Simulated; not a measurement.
Energy ranking of BaRh₂ structures

All numbers below come from DFT PBE, scalar-relativistic, plane waves, PAW. All cells share a 420 eV cutoff and Γ-centred k meshes spaced at most 0.3 Å⁻¹ (0.19 for metals, 2π included).

All energies are static (0 K, no zero-point motion). Only the structures computed here compete, so a lower one can exist. The k mesh leaves about 4 meV/atom of noise in metals. No run is spin-polarised.

| # | started from | space group | atoms | V (Å³/atom) | ΔE (meV/atom) | gap on mesh (eV) |
| --- | --- | --- | --- | --- | --- | --- |
| 1 | database cell | Fd-3m (No. 227) | 6 | 20.6 | 0 | 0.00 |
| 2 | MoSi2 (C11b) type | I4/mmm (No. 139) | 3 | 23.1 | 232 | 0.00 |
| 3 | fluorite type | Fm-3m (No. 225) | 3 | 23.5 | 1029 | 0.00 |

The lowest structure: Space group Fd-3m (No. 227), cubic, a = 7.911 Å. Around Ba lie 12 Rh at 3.28 Å and 4 Ba at 3.43 Å; around Rh lie 6 Rh at 2.80 Å and 6 Ba at 3.28 Å. Its energy against the elements is -0.11 eV/atom. Energies over the elements count from the lowest elemental structures computed at the same level, with no empirical corrections.

```
Ba Rh
1.0
     0.00000    3.95563    3.95563
     3.95563    0.00000    3.95563
     3.95563    3.95563    0.00000
Ba Rh
2 4
Direct
  0.00000 0.00000 0.00000
  0.25000 0.25000 0.25000
  0.62500 0.62500 0.12500
  0.62500 0.12500 0.62500
  0.62500 0.62500 0.62500
  0.12500 0.62500 0.62500
```

The second: Space group I4/mmm (No. 139), tetragonal, a = 3.585 Å, c = 10.805 Å. Ba has 2 Rh at 2.98 Å, 8 Rh at 3.51 Å and 4 Ba at 3.58 Å; Rh is coordinated by 4 Rh at 2.60 Å and 1 Ba at 2.98 Å.

Run times: 7 of the runs behind this needed 2.7 s to 3.5 min of wall time each (median 38 s), on 1 to 4 threads of Arm Neoverse V1 (where recorded). Launch command of the longest: `dft run input.yaml --threads 1 --pin off --max-ram 2560MiB --backend cpu --events-out ev --progress --plain --runs-dir out`. Some hosts were shared, so the times are rough. The program was a development build.
